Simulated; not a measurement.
Runs of the unnamed code on HBr. The typed cell holds 2 atoms: a = 3.354 Å, b = 4.373 Å, c = 4.573 Å, α = 81.92°, β = 68.49°, γ = 67.45°. The cell comes from a database or a generator and needn't be the stable form of this composition.

| task | level | cell | k mesh | cutoff (eV) | smearing | gap on the mesh (eV) | pressure (GPa) | largest force (eV/Å) |
| --- | --- | --- | --- | --- | --- | --- | --- | --- |
| single point | RPBE | the cell as VASP's run set it | 9 × 7 × 6 | 395 | gaussian 0.1 eV | 1.54 | 0.9 | 0.72 |
| single point | LDA | the cell as VASP's run set it | 9 × 7 × 6 | 392 | gaussian 0.02 eV | 1.64 | -0.8 | 0.56 |
| single point | LDA | as given | 9 × 7 × 6 | 392 | gaussian 0.02 eV | 1.64 | -0.8 | 0.56 |
| phonons | PBEsol+D4 | as given | 7 × 5 × 5 | 420 | gaussian 0.05 eV | 1.61 | - | (a) |
| single point | RPBE | as given | 9 × 7 × 6 | 395 | gaussian 0.1 eV | 1.54 | 0.9 | 0.72 |

Alike in all rows: potentials or basis all-electron LAPW, scalar-relativistic; no spin polarisation; basis error allowed 0.001 eV/atom.

Question: Fill in the values left out.

Answer: (a) 0.68.

Caveats: an odd mesh through Γ misses points on the zone boundary, where band edges often lie; some modes are imaginary (some runs).

A k mesh can miss the band edges, and the runs leave out spin-orbit coupling on Br.

Runs at the PBE level aren't shown here.

Wall time of the runs: LDA single point (2 runs, 2 atoms), 99 s to 1.7 min each; RPBE single point (2 runs, 2 atoms), 93 s to 1.9 min each; PBEsol+D4 phonon run, 7.2 min. They ran on one thread of Intel Xeon at 2.7 GHz. Each time covers all that its run computed. The hosts were shared, so the times are rough. The unnamed code was a development build.
